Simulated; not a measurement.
## One run on MnAu (P4/mmm): stretched by 2 % along z at fixed volume; spin–orbit coupling in one pass over the collinear state, moments along [001]

Theory: DFT, PBE, all-electron LAPW, Dirac equation with spin-orbit coupling.

Command: `dft run input.yaml --threads 3 --pin off --max-ram 6144MiB --backend cpu --events-out ev --progress --plain --runs-dir out`

The folder start holds the state saved by an earlier run of the same cell (collinear, scalar-relativistic); this run solves the spinor bands once in its potential and doesn't iterate.

```yaml
crystal:
  lattice:
    - [3.1761537716, 0.0, 0.0]
    - [0.0, 3.1761537716, 0.0]
    - [0.0, 0.0, 3.2719132314]
  atoms:
    - { symbol: Mn, position: [0.5, 0.5, 0.5], spin: 4.0, spin_axis: [0.0, 0.0, 1.0] }
    - { symbol: Au, position: [0.0, 0.0, 0.0] }
magnetization:
  noncollinear: true
  spin_orbit: true
kpoints:
  mp_grid: { grid: [7, 7, 7] }
scf:
  occupations: { method: fermi_dirac, width: 0.05 }
  lower_state_search: "off"
hamiltonian:
  xc: pbe
  pseudopotentials: { kind: all_electron, lapw: { basis_error: 2.5e-05 } }
output:
  eigenvalues: false
  hubbard: { sites: [{ species: Mn, l: d }, { species: Au, l: d }] }
checkpoint:
  read: start
  post_process_only: true
```

Log:

```
Warning: checkpoint.read: spin treatment differs: saved collinear, current noncollinear; the saved charge density seeds this run and the saved magnetisation is carried along the axis that this deck's starting moments share; the saved density holds an absolute magnetisation of 4.4e0 μB; saved orbitals and DFT+U occupations are not carried
Warning: checkpoint.read: magnetization.spin_orbit differs: this deck has the coupling, and the saved state was converged under scalar relativity for Mn, Au (and on the j-weighted average for any other species). The pass solves this deck's Hamiltonian once at the saved density, which is not self-consistent under the coupling. Its levels lack that density's response to the spin–orbit term and to th …
settings of this run that can trade accuracy for cost: output.eigenvalues: false. Do not mix this run's numbers with those of runs without the same settings; the input reference describes each key
Mn: projections on atomic orbitals take those of the free atom 1s2 2s2 2p6 3s2 3p6 3d5 4s2, of charge +0.00 (hamiltonian.pseudopotentials.projection_atoms)
Au: projections on atomic orbitals take those of the free atom 1s2 2s2 2p6 3s2 3p6 3d10 4s2 4p6 4d10 4f14 5s2 5p6 5d10 6s1, of charge +0.00 (hamiltonian.pseudopotentials.projection_atoms)
LAPW: plane waves up to 9.726 Å⁻¹, error target 2.5e-5 eV per atom; Dirac's equation on spinors; Mn in spheres of 1.352 Å, 15 of its electrons in bands; Au in spheres of 1.427 Å, 43 of its electrons in bands (how accurate: hamiltonian.pseudopotentials.lapw.basis_error, Limitations)
Engine: dft
Pseudopotentials: kind: all_electron
Pseudopotential: Mn, LAPW, valence charge 15, lapw/all_electron/dirac/gaussian/Mn, Dirac's equation, gaussian nucleus
Pseudopotential: Au, LAPW, valence charge 43, lapw/all_electron/dirac/gaussian/Au, Dirac's equation, gaussian nucleus
Functional definition: PBE
  parameter kappa = 0.804
  parameter beta = 0.06672455060314922
  exchange = pbe_x(kappa = kappa, mu = beta*pi^2/3)
  correlation = pbe_c(beta = beta)
Crystal: 2 atoms, lattice volume = 33.007 Å³
Basis set: ecut = 360.42989338148203 eV, 495 PW (Γ), exchange–correlation at level 2
Bands: 70, of which v1, the nominal top of the filled ones, is band 58 counted from 1 (57 counted from 0)
Symmetry: 8 space group operations + 8 with time reversal
Magnetic group: BNS 123.345 (UNI 1005), of the structure as read, at distance tolerance 3.2e-5 Å
k-points: 40 of 343 (time reversal used)
Non-local potential: Mn, projectors of the file, none
Non-local potential: Au, projectors of the file, none
Initial density: read from a saved state, or passed on in memory by an earlier SCF of this step, an earlier step, the calling program or the single point that the run made first
Starting moments: Σ|m| = 4 μB on 1 of 2 sites; this step starts from the density that it was given
Initial wavefunctions: plane waves of lowest kinetic energy (no species holds an atomic orbital)
Functional: x = pbe(κ = 0.804, μ = 0.2195149727645171), c = pbe(β = 0.06672455060314922)
NSCF: frozen V_eff on 40 k-points
the basis was enlarged: its passes take 34.2 MiB over the memory plan, 3 of 3 planned eigensolver slots
SCF 1: post-processed at a frozen density that is not taken as self-consistent under this run
post-processed at a frozen density that is not taken as self-consistent under this run (a non-self-consistent diagonalisation pass)
Frozen density: not held to its close: it was read across a difference from the run that saved it, as the warnings at the start of the run say
Magnetization: |M| = 4.2579 μB,  M = (-0.0000, +0.0000, +4.2579) μB
Absolute magnetization: 4.3680 μB (∫|m|)
  site 0: m = (+0.0000, +0.0000, +4.0741) μB, |m| = 4.0741 μB  (R = 1.35 Å)
  site 1: m = (+0.0000, +0.0000, +0.1177) μB, |m| = 0.1177 μB  (R = 1.43 Å)
Free energy (F): not given: this pass's two estimates of its total disagree by 1.054e0 eV and its dr2_mag is 3.278e-5 eV, 1.054e0 eV together, over the energy gate of 1.000e-4 eV (scf.convergence.dr2_threshold). Run an SCF of this deck for it, without checkpoint.post_process_only or, of a chain, under workflow.steps: [scf]
Harris-Foulkes:  -549742.137027 eV
Entropy (-TS):   -0.008428 eV (-4.214 meV/atom)
Fermi energy:    19.921682 eV
--- Occupation matrices: 2 shells (Löwdin-built; ε = 2.00e-2, provisional) ---
  Mn0 d_3D: site group D4h (4/mmm)
  Mn0 d_3D spinor Tr n = 5.5709  λ = 0.066 0.068 0.188 0.190 0.194 0.960 0.962 0.963 0.989 0.990  [2× z2 0.50 (Eg 1.00) E1/2g(0.50) | 3× xz 0.33 (T2g 1.00) E3/2g(0.67) | 3× xz 0.33 (T2g 1.00) E3/2g(0.67) | 2× z2 0.50 (Eg 1.00) E1/2g(0.50)]
  Au1 d_5D: site group D4h (4/mmm)
  Au1 d_5D spinor Tr n = 9.6516  λ = 0.934 0.936 0.947 0.952 0.959 0.974 0.980 0.985 0.992 0.992  [10× z2 0.20 (T2g 0.60) E3/2g(0.60)]
  Tr n, λ and their labels are of the run-group-symmetrised matrices; stabiliser: 16 of 32 elements of G0×{1,Θ} (closed), max defect 3.7e-15 at τ = 4.2e-3
settings of this run that can trade accuracy for cost: output.eigenvalues: false. Do not mix this run's numbers with those of runs without the same settings; the input reference describes each key
```

occupations.tsv:

```
# site	symbol	l	channel	k	occupation	cluster	real_ylm_label	real_ylm_weight	cubic_label	cubic_weight	pseudocubic_irrep	site_irrep	w_site_irrep	cell_site_irrep	w_cell_site_irrep
# projection_atom_Mn: 1s2 2s2 2p6 3s2 3p6 3d5 4s2
# projection_atom_Au: 1s2 2s2 2p6 3s2 3p6 3d10 4s2 4p6 4d10 4f14 5s2 5p6 5d10 6s1
# site_irrep/w_site_irrep = the cluster's dominant irrep under the shell's site group (Mulliken, in the setting of the per-shell frame z, x; double-valued rows on a spinor block under rep=spin_orbital) and its weight, the cluster's purity; - without a site group
# cell_site_irrep/w_cell_site_irrep = the same under the site's group on the run's cell, the crystal's operations that keep its lattice, with its own per-shell comment where it differs; - as there, and where that group is no smaller or either group is refused
# basis = Löwdin-built
# labels = run-group-symmetrised matrices
# epsilon = 0.02 provisional = true under_converged = false
# stabiliser = 16/32 closed max_defect = 3.6842e-15 tolerance = 0.0042426
# site 0 Mn l=2_3D: orbit=0, site group D4h (4/mmm), |G|=16, z=[0.000000, 0.000000, 1.000000], x=[1.000000, 0.000000, 0.000000], rep=spin_orbital
0	Mn	2_3D	spinor	0	0.066354	0	z2	0.5000	z2	0.5000	Eg	E1/2g	0.5000	-	-
0	Mn	2_3D	spinor	1	0.068238	0	z2	0.5000	z2	0.5000	Eg	E1/2g	0.5000	-	-
0	Mn	2_3D	spinor	2	0.188159	1	xz	0.3333	xz	0.3333	T2g	E3/2g	0.6667	-	-
0	Mn	2_3D	spinor	3	0.190071	1	xz	0.3333	xz	0.3333	T2g	E3/2g	0.6667	-	-
0	Mn	2_3D	spinor	4	0.194235	1	xz	0.3333	xz	0.3333	T2g	E3/2g	0.6667	-	-
0	Mn	2_3D	spinor	5	0.960148	2	xz	0.3333	xz	0.3333	T2g	E3/2g	0.6667	-	-
0	Mn	2_3D	spinor	6	0.961852	2	xz	0.3333	xz	0.3333	T2g	E3/2g	0.6667	-	-
0	Mn	2_3D	spinor	7	0.962814	2	xz	0.3333	xz	0.3333	T2g	E3/2g	0.6667	-	-
0	Mn	2_3D	spinor	8	0.988999	3	z2	0.4999	z2	0.4999	Eg	E1/2g	0.5000	-	-
0	Mn	2_3D	spinor	9	0.990021	3	z2	0.4999	z2	0.4999	Eg	E1/2g	0.5000	-	-
# Tr n = 5.570892
# site 1 Au l=2_5D: orbit=1, site group D4h (4/mmm), |G|=16, z=[0.000000, 0.000000, 1.000000], x=[1.000000, 0.000000, 0.000000], rep=spin_orbital
1	Au	2_5D	spinor	0	0.934267	0	z2	0.2000	z2	0.2000	T2g	E3/2g	0.6000	-	-
1	Au	2_5D	spinor	1	0.936434	0	z2	0.2000	z2	0.2000	T2g	E3/2g	0.6000	-	-
1	Au	2_5D	spinor	2	0.947167	0	z2	0.2000	z2	0.2000	T2g	E3/2g	0.6000	-	-
1	Au	2_5D	spinor	3	0.951827	0	z2	0.2000	z2	0.2000	T2g	E3/2g	0.6000	-	-
1	Au	2_5D	spinor	4	0.958611	0	z2	0.2000	z2	0.2000	T2g	E3/2g	0.6000	-	-
1	Au	2_5D	spinor	5	0.973629	0	z2	0.2000	z2	0.2000	T2g	E3/2g	0.6000	-	-
1	Au	2_5D	spinor	6	0.979916	0	z2	0.2000	z2	0.2000	T2g	E3/2g	0.6000	-	-
1	Au	2_5D	spinor	7	0.984998	0	z2	0.2000	z2	0.2000	T2g	E3/2g	0.6000	-	-
1	Au	2_5D	spinor	8	0.992279	0	z2	0.2000	z2	0.2000	T2g	E3/2g	0.6000	-	-
1	Au	2_5D	spinor	9	0.992440	0	z2	0.2000	z2	0.2000	T2g	E3/2g	0.6000	-	-
# Tr n = 9.651568
```

Site moments (μB): Mn1 (0.00, 0.00, 4.07); Au2 (0.00, 0.00, 0.12). Cell moment 4.26 μB.

The runs typed with the search for lower states off end where their start leads. None of this fixes the real material's magnetic order: only patterns that fit the cell were computed, at zero temperature, with a functional that can overstate moments.

It took 26 s on 3 threads of Arm Neoverse V2, with other jobs on the host, peak memory 1.2 GiB.
